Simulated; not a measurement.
**CdO under changes of volume**

One of the cells (16.468 Å³/atom); the others are scaled copies at fixed shape and fractional positions:

```
Cd O
1.0
     3.64389    0.00000    0.00000
    -1.82195    3.15571    0.00000
     0.00000    0.00000    5.72849
Cd O
2 2
Cartesian
  0.0000 2.1038 5.7208
  1.8219 1.0519 2.8566
  0.0000 2.1038 2.2126
  1.8219 1.0519 5.0768
```

Measurements of this composition are mostly on another form, of space group No. 225.

- Program: an electronic-structure code
- Functional: LDA
- Potentials or basis: built-in PAW
- Cutoff: 420 eV (not typed: the program's choice for these potentials)
- k mesh: 8 × 8 × 5
- Occupations: fermi-dirac, width 0.05 eV
- Spin: no spin polarisation

| volume (Å³/atom) | energy over the lowest point (meV/atom) | pressure (GPa) | largest force (eV/Å) |
| --- | --- | --- | --- |
| 15.480 | 0.00 | 0.1 | 0.011 |
| 15.809 | 2.31 | -2.3 | 0.002 |
| 16.139 | 9.19 | -4.4 | 0.007 |
| 16.468 | 20.20 | -6.3 | 0.015 |
| 16.797 | 34.88 | -7.9 | 0.022 |
| 17.127 | ? | ? | ? |
| 17.456 | 73.42 | -10.7 | 0.036 |

**Question.** What does the run at 17.127 Å³/atom give?

**Answer.** Energy over the lowest point 52.72 meV/atom; pressure -9.4 GPa; largest force 0.029 eV/Å.

Worked out: A Birch-Murnaghan fit of order 3 (a polynomial in V^(-2/3)) to the other rows has its minimum at 15.50 Å³/atom with B0 = V·E''(V) = 119 GPa and B' = 4.8 at fixed shape and positions, which overstates the stiffness. It gives 52.75 meV/atom at 17.127 Å³/atom, against the run's 52.72, and -dE/dV = -9.4 GPa, against -9.4.

Energies are extrapolated to zero smearing.

Caveats: the PAW data sets come from PBE, with cores solved anew for the run's functional, which leaves a small shift of forces and pressure.

Time and hardware: 7 timed runs behind this (LDA single point; inputs of 4 atoms) took 2.3 to 3.6 s of wall time each (median 2.5 s), on 2 threads of Arm Neoverse V1. Launch command: `dft run input.yaml --threads 2 --pin off --max-ram 5632MiB --backend cpu --events-out ev --progress --plain --runs-dir out`. The hosts were shared with other jobs. The program was a development build.
